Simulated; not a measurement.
Input and command of a plane-wave DFT calculation:

```yaml
crystal:
  lattice:
    - [3.897, 0.0, 0.0]
    - [0.0, 3.897, 0.0]
    - [0.0, 0.0, 3.897]
  atoms:
    - { symbol: Mn, position: [0.0, 0.0, 0.0], spin: 4.13, spin_axis: [0.0, 0.0, 1.0] }
    - { symbol: Pt, position: [0.0, 0.5, 0.5], spin: 0.17, spin_axis: [0.0, 0.0, 1.0] }
    - { symbol: Pt, position: [0.5, 0.0, 0.5], spin: 0.17, spin_axis: [0.0, 0.0, 1.0] }
    - { symbol: Pt, position: [0.5, 0.5, 0.0], spin: 0.17, spin_axis: [0.0, 0.0, 1.0] }
basis:
  ecutwfc: 420
kpoints:
  mp_grid: { grid: [12, 12, 12] }
hamiltonian:
  xc: pbe
scf:
  occupations: { method: gaussian, width: 0.1 }
output:
  forces: true
  stress: true
  eigenvalues: true
  populations: true
magnetization:
  noncollinear: true
  spin_orbit: true
```

```bash
dft run input.yaml --threads 1 --pin off --max-ram 2560MiB --backend cpu --events-out ev --progress --plain --runs-dir out
```

Processor: AMD EPYC 9R45 96-Core Processor (Zen 5), 1 thread, on a host shared with other jobs.

Task: Estimate time, memory and problem size.

Result: About 2.6 min on 1 thread of AMD EPYC 9R45 96-Core Processor (Zen 5), on a shared host, peak memory 1.6 GiB. It solves 84 bands at 196 k points (the mesh reduced by the symmetry that the task leaves, which can be less than the crystal's) with about 1189 plane waves, in 14 SCF iterations.
